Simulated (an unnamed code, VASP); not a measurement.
# Two plane-wave programs on CsCl

Contents of INCAR:

```
ALGO = Normal ; EDIFF = 1E-7
ENCUT = 520 ; ISIF = 2
ISMEAR = 0 ; LASPH = True
LCHARG = True ; LELF = True
LREAL = False ; LVHAR = True
LWAVE = False ; NBANDS = 15
NELM = 60 ; PREC = Accurate
SIGMA = 0.05
```

Contents of KPOINTS:

```
k-points
0
Gamma
  6 6 6
```

Contents of POSCAR:

```
CsCl
1.0
    0.0000000000      3.5100000000      3.5100000000
    3.5100000000      0.0000000000      3.5100000000
    3.5100000000      3.5100000000      0.0000000000
Cs Cl
1 1
Direct
    0.0000000000      0.0000000000      0.0000000000
    0.5000000000      0.5000000000      0.5000000000
```

Input for the unnamed code:

```yaml
crystal:
  lattice:
    - [0.0, 3.51, 3.51]
    - [3.51, 0.0, 3.51]
    - [3.51, 3.51, 0.0]
  atoms:
    - { symbol: Cs, position: [0.0, 0.0, 0.0] }
    - { symbol: Cl, position: [0.5, 0.5, 0.5] }
basis:
  ecutwfc: 420
kpoints:
  mp_grid: { grid: [6, 6, 6] }
hamiltonian:
  xc: lda
scf:
  occupations: { method: gaussian, width: 0.05 }
output:
  forces: true
  stress: true
  eigenvalues: true
  write_density: true
  write_potential: true
  elf: true
  volumetric_format: npy
```

Alike in both runs: task single point; functional LDA; k mesh 6 × 6 × 6; occupations gaussian, width 0.05 eV; no spin polarisation.

|  | VASP | unnamed code |
| --- | --- | --- |
| version | VASP 6.6.1 | unnamed code |
| potentials or method | VASP PAW LDA potentials, release 64 (Cs_sv, Cl) | scalar-relativistic, plane waves, PAW |
| plane-wave cutoff (eV) | 520 | 420 |
| valence electrons in the cell | 16 | 16 |

VASP gave:

| Quantity | Value |
| --- | --- |
| gap on the k mesh at the Fermi level (eV) | 4.48 |
| least direct gap on the mesh (eV) | 4.49 |
| pressure (GPa) | -1.7 |

Task: Which values does the unnamed code return?

Result: gap on the k mesh at the Fermi level (eV): 4.47; least direct gap on the mesh (eV): 4.49; pressure (GPa): -1.7.

Caveats: spin-orbit coupling is left out, which moves the levels of the heavy elements. A hybrid or GW would open this gap; LDA tends to underestimate it. A k mesh can miss the band edges.

How long it took:

- unnamed code: 2.7 s of wall time on 1 thread of an Arm Neoverse N1, started by `dft run input.yaml --threads 1 --pin off --max-ram 2560MiB --backend cpu --events-out ev --progress --plain --runs-dir out`.

Each time is that of a single run on a host shared with other jobs, which can slow it. A run may also have computed things that aren't shown. The unnamed code was a development build. These times show the scale of the cost.
